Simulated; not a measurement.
**ZrSeS under changes of volume**

One of the cells (25.311 Å³/atom); the others are scaled copies at fixed shape and fractional positions:

```xyz
3
Lattice="3.7500 0.0000 0.0000 -1.8750 3.2476 0.0000 0.0000 0.0000 6.2348" Properties=species:S:1:pos:R:3 pbc="T T T"
Zr    0.0000    0.0000    0.0780
Se    1.8750    1.0825    4.6972
S     0.0000    2.1651    1.4596
```

The cell comes from a database or a generator and needn't be the stable form of this composition.

| Property | Result |
| --- | --- |
| Program | unnamed code |
| Functional | PBEsol |
| Potentials or basis | all-electron LAPW, scalar-relativistic |
| Cutoff | 213 eV (chosen from the basis error) |
| Basis error allowed | 0.002 eV/atom |
| k mesh | 8 × 8 × 5 |
| Occupations | fermi-dirac, width 0.05 eV |
| Spin | no spin polarisation |

```csv
volume (Å³/atom),energy over the lowest point (meV/atom),pressure (GPa),gap on the mesh (eV),largest force (eV/Å)
23.792,6.21,2.9,0.56,0.648
24.298,0.14,1.0,0.59,0.384
24.804,0.00,-0.8,0.62,0.140
25.311,5.21,-2.4,0.65,0.176
25.817,?,?,?,?
26.323,29.53,-5.2,0.69,0.571
26.829,47.77,-6.3,0.71,0.748
```

Q: What does the run at 25.817 Å³/atom give?

A: Energy over the lowest point 15.22 meV/atom; pressure -3.9 GPa; gap on the mesh 0.67 eV; largest force 0.381 eV/Å.

Worked out: A Birch-Murnaghan fit of order 3 (a polynomial in V^(-2/3)) to the other rows has its minimum at 24.56 Å³/atom with B0 = V·E''(V) = 86 GPa and B' = 4.1 at fixed shape and positions, which overstates the stiffness. It gives 15.21 meV/atom at 25.817 Å³/atom, against the run's 15.22, and -dE/dV = -3.9 GPa, against -3.9. A straight line through the other rows of the gap, of slope 1.24 eV per unit of ln V, gives 0.67 eV, against the run's 0.67.

Energies are extrapolated to zero smearing.

Caveats: an odd mesh through Γ misses points on the zone boundary, where band edges often lie; this functional lacks dispersion, which binds the layers, so the pressure and a relaxed spacing across them are unreliable. Spin-orbit coupling on Se, Zr is left out.

Time and hardware: 7 timed runs behind this (PBEsol single point; inputs of 3 atoms) needed 23 to 31 s of wall time each (median 23 s), on 2 threads of Arm Neoverse V1. Launch command: `dft run input.yaml --threads 2 --pin off --max-ram 6144MiB --backend cpu --events-out ev --progress --plain --runs-dir out`. The hosts were shared, and the program was a development build.
